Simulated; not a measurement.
**The Gd–Ge system**

The calculation used DFT PBE, scalar-relativistic, plane waves, PAW. Settings: cutoff 420 eV, Γ-centred meshes spaced at most about 0.3 Å⁻¹, and about 0.25 Å⁻¹ or finer for metals (2π included), Gaussian smearing. Spin is collinear.

The zero of energy is the elements' standard structures at the same level; no fitted shifts are applied.

These are static total energies at zero pressure. The 4f shell of Gd is treated without a Hubbard U, which places its levels poorly. The magnetic state reached may not be the lowest.

Database cells and invented structures were relaxed alike (other known phases may be missing); the table has the lowest at each composition (cells that fell apart into unbonded atoms are left out). The Crystallography Open Database lists cells of Gd5Ge4 in space groups or compositions that no row was matched to. With those missing, distances from the hull are lower bounds, and a phase on this hull needn't be on the true one. Materials Project cells can be hypothetical. The lowest database cell of Ge (-0.003) lies slightly below the reference, and the hull starts from that value.

| phase | lowest structure | reached from | V (Å³/atom) | ΔE_f (eV/atom) | above hull (eV/atom, at least) | gap on mesh (eV) | sum of site moments (μB/atom) |
| --- | --- | --- | --- | --- | --- | --- | --- |
| Gd5Ge4 | Pnma (No. 62) | a Materials Project cell | 25.1 | -0.846 | 0.000 | 0.00 | 2.30 |
| GdGe | Cmcm (No. 63) | a Materials Project cell | 23.7 | -0.859 | 0.000 | 0.00 | 3.50 |
| Gd3Ge5 | Fdd2 (No. 43) | a measured cell (COD) | 22.3 | -0.724 | 0.000 | 0.00 | 2.59 |

On the hull of the phases computed: Gd5Ge4, GdGe, Gd3Ge5. The deepest is GdGe at -0.859 eV/atom. Some candidate types were left out of the draw beforehand, so a known form may be missing.
